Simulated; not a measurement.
# CrBr2: the effect of functional

CrBr2:

```xyz
3
Lattice="3.7939 -1.8552 0.0000 3.7939 1.8552 0.0000 -0.7364 0.0000 6.5510" Properties=species:S:1:pos:R:3 pbc="T T T"
Br    2.1232    0.0000    5.0231
Br    4.7283    0.0000    1.5279
Cr    0.0000    0.0000    0.0000
```

The cell is a database's computed one.

The cell isn't the ideal one: volume scaled by 1.04.

Alike in all runs:

```yaml
Program: an electronic-structure code
Task: single point
Potentials_or_basis: built-in PAW
k_mesh: 8 × 8 × 4
Occupations: fermi-dirac, width 0.05 eV
Spin: collinear spin, ferromagnetic start
Starting_moments: "[0.0, 0.0, 3.0] μB"
```

Question: One run gave: gap on the mesh 1.07 eV; pressure -2.0 GPa; largest force 0.35 eV/Å. Which functional did it use?
A. r2SCAN
B. PBEsol
C. LDA

Answer: A.

| functional | cutoff | gap on the mesh (eV) | pressure (GPa) | largest force (eV/Å) |
| --- | --- | --- | --- | --- |
| LDA | 420 eV (not typed: the program's choice for these potentials) | 0.26 | -5.2 | 0.80 |
| PBEsol | 420 eV (not typed: the program's choice for these potentials) | 0.40 | -3.5 | 0.63 |
| r2SCAN | 500 eV (not typed: the program's choice for these potentials) | 1.07 | -2.0 | 0.35 |

Caveats: the PAW data sets come from PBE, with cores solved anew for the run's functional, which leaves a small shift of forces and pressure; this functional lacks dispersion, which binds the layers, so the pressure and a relaxed spacing across them are unreliable (some runs); the magnetic or orbital state may not be the lowest (some runs).

A k mesh can miss the band edges.

Runs at the PBE level aren't shown here.

Wall times with 3 atoms in the input: LDA single point, 13 s; PBEsol single point, 14 s; r2SCAN single point, 57 s. They ran on 2 threads of AMD EPYC 7R43 (Zen 3). Launch command: `dft run input.yaml --threads 2 --pin off --max-ram 5632MiB --backend cpu --events-out ev --progress --plain --runs-dir out`. Each time covers all that its run computed. The hosts were shared with other jobs. The program was a development build.
